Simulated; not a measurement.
Write the native input for the program that does the following.

- Task: relaxation of cell and atoms
- Functional: LDA
- Potentials or basis: built-in PAW
- Cutoff: 420 eV (not typed: the program's choice for these potentials)
- k mesh: 8 × 8 × 8
- Occupations: fermi-dirac, width 0.05 eV
- Spin: no spin polarisation

Crystal: CuCl2.

```
CELL_PARAMETERS angstrom
-2.25486 2.25486 6.85990
2.25486 -2.25486 6.85990
2.25486 2.25486 -6.85990
ATOMIC_POSITIONS crystal
Cu 0.00000 0.00000 0.00000
Cl 0.00000 0.50000 0.50000
Cl 0.50000 0.00000 0.50000
```

Measurements of this composition are mostly on another form, of space group No. 12.

The input as run:

input.yaml

```yaml
crystal:
  lattice:
    - [-2.254859, 2.254859, 6.859903]
    - [2.254859, -2.254859, 6.859903]
    - [2.254859, 2.254859, -6.859903]
  atoms:
    - { symbol: Cu, position: [0.0, 0.0, 0.0] }
    - { symbol: Cl, position: [0.0, 0.5, 0.5] }
    - { symbol: Cl, position: [0.5, 0.0, 0.5] }
hamiltonian:
  xc: lda
  pseudopotentials: { kind: paw }
kpoints:
  mp_grid: { grid: [8, 8, 8] }
scf:
  occupations: { method: fermi_dirac, width: 0.05 }
output:
  forces: true
  stress: true
  eigenvalues: true
  write_density: true
  write_potential: true
  elf: true
  volumetric_format: npy
relax:
  f_tol: 0.01
  max_steps: 40
  cell: { stress_tol: 0.05 }
```

Potentials or basis: built-in PAW.

Command:

```console
$ dft run input.yaml --threads 2 --pin off --max-ram 5632MiB --backend cpu --events-out ev --progress --plain --runs-dir out
```

Results of the run:

- Relaxed volume: 43.89 Å³/atom
- Relaxed cell: a = 7.504 Å, b = 7.504 Å, c = 7.504 Å, α = 145.98°, β = 145.98°, γ = 48.87°
- Space group after relaxing (to 0.05 Å): I4/mmm (No. 139)
- Energy gained by relaxing: 22.9 meV/atom
- Ionic steps: 5
- Pressure after relaxing: 0.0 GPa
- Band gap on the k mesh: none (metal or under the smearing width)

Caveat: the plane-wave basis is chosen anew once the cell has moved, so the energies of steps on either side of that aren't comparable; an odd number of electrons without spin polarisation forces a metal; a magnetic or distorted state may lie lower; the run has no spin polarisation; semilocal functionals often make such compounds metallic where correlation or magnetic order opens a gap, which also shifts bond lengths; the PAW data sets come from PBE, with cores solved anew for the run's functional, which leaves a small shift of forces and pressure.

Wall time 29 s on 2 threads of Intel(R) Xeon(R) Platinum 8259CL CPU @ 2.50GHz (Skylake/Cascade Lake), with other jobs on the host, peak memory 0.58 GiB.
